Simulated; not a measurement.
How Fe converges under different mixers and occupations

System: Fe, a measured crystal structure (space group Fm-3m); the cell holds 1 atom. The computed pressure is over 10 GPa in size, so the cell is far from the computed equilibrium volume (the chosen U may not suit it). Source: COD entry 9012713; it may be a high-temperature, high-pressure or metastable form.

```yaml
crystal:
  lattice:
    - [0.00000, 1.83950, 1.83950]
    - [1.83950, 0.00000, 1.83950]
    - [1.83950, 1.83950, 0.00000]
  atoms:
    - { symbol: Fe, position: [0.00000, 0.00000, 0.00000] }
```

Atoms are numbered from 1 in the order listed.

These are results of DFT, PBE+U, PAW, plane waves, scalar-relativistic in a development build ahead of 0.2.0, not measurements.

```json
{
  "Hubbard term (Dudarev form)": "U − J = 5.3 eV on Fe d, on Löwdin-orthonormalised all-electron atomic orbitals",
  "Plane-wave cutoff": "420 eV",
  "k-point mesh": "11×11×11 (Γ-centred)",
  "Occupations": "Gaussian smearing, 0.1 eV",
  "Spin": "collinear, starting moments Fe1 4.00 μB"
}
```

The total moment includes the space between the atomic spheres.

The starting density is a sum of atomic densities. β is the mixing step of the charge; the magnetisation has a step of its own, which the program sets unless it is named.

A static U favours moments and orbital order; the result depends on U and need not be the measured state. With one magnetic atom in the cell its copies can only be parallel; orders in a larger cell may lie lower. Only one magnetic start was run, with no search, so the state need not be the lowest. The U is a test value, not one fitted to this metal, and a U on a metal's d shells tends to overstate moments.

Machine: 2 threads of Arm Neoverse N1, with other jobs on the host.

Each row changes the named settings. The search for lower states is off throughout, and rows that name a mixer don't switch to direct minimisation unless they say so. “A, then B” is a new run with the settings A changed by B. Counts include iterations that the program adds to test a close or to solve more bands, and some failed runs stop two short of their limit.

```tsv
settings	iteration limit	outcome	wall time (s)	result against the default run
default SCF settings	default	converged in 10 iterations	2.2	reference
Anderson, β 0.02, history 4, no preconditioner	30	not converged after 30 iterations	2.9	slow
Anderson, β 0.02, history 4, no preconditioner, then Kerker preconditioner added	30	not converged after 30 iterations	2.8	slow
Anderson, β 0.02, history 4, no preconditioner, then β raised to 0.5	30	converged in 14 iterations	2.5	the same free energy
Anderson, β 0.02, history 4, no preconditioner, then mixing history raised to 8	30	not converged after 30 iterations	3	slow
Anderson, β 1.0, history 2, no preconditioner	30	not converged after 30 iterations	4.5	oscillates
Anderson, β 1.0, history 2, no preconditioner, then a switch to direct minimisation allowed after 20 iterations, with a limit of 100	100	converged in 25 iterations	6.8	the same free energy
Anderson, β 1.0, history 2, no preconditioner, then β lowered to 0.25	30	converged in 22 iterations	3.2	the same free energy
Anderson, β 1.0, history 2, no preconditioner, then Kerker preconditioner added	30	not converged after 30 iterations	4.6	oscillates
Anderson, β 1.0, history 2, no preconditioner, then mixing history raised to 8	30	converged in 13 iterations	2.7	the same free energy
linear mixing, β 0.05, no preconditioner	30	not converged after 30 iterations	2.6	slow
linear mixing, β 0.05, no preconditioner, then mixing history raised to 8	30	converged in 22 iterations	3.1	the same free energy
linear mixing, β 0.05, no preconditioner, then Kerker preconditioner added	30	not converged after 30 iterations	2.6	slow
linear mixing, β 0.05, no preconditioner, then β raised to 0.5	30	not converged after 30 iterations	3.6	stalls
linear mixing, β 0.05, no preconditioner, then a switch to direct minimisation allowed after 20 iterations, with a limit of 100	100	converged in 24 iterations	5	the same free energy
fixed occupations	30	input refused	0.09	inconsistent input (scf.occupations.method, magnetization): a σ = 0 step fill (method: fixed, or a smearing width below the step floor) with no hard lock on the total moment puts the same N_el/2 bands in each spin channel, [...]
linear mixing, β 0.3, no preconditioner	30	not converged after 30 iterations	2.8	slow
tetrahedron occupations	30	converged in 9 iterations	2.4	free energy shifted by +2.9 meV/atom, zero-width estimate unchanged, pressure 11.5 GPa against 10.9
linear mixing, β 0.7, no preconditioner	30	not converged after 30 iterations	6.3	cycles
```

With the default settings (MSR1 mixing, preconditioner none) the run converges, spin-polarised, site moments Fe1 3.09 μB, total 3.00 μB per cell, no gap on the k-mesh. At the default threshold and band count the same state takes 10 iterations at best (“default SCF settings”) and 25 at worst (“Anderson, β 1.0, history 2, no preconditioner, then a switch to direct minimisation allowed after 20 iterations, with a limit of 100”). 11 of 19 runs gave no result.
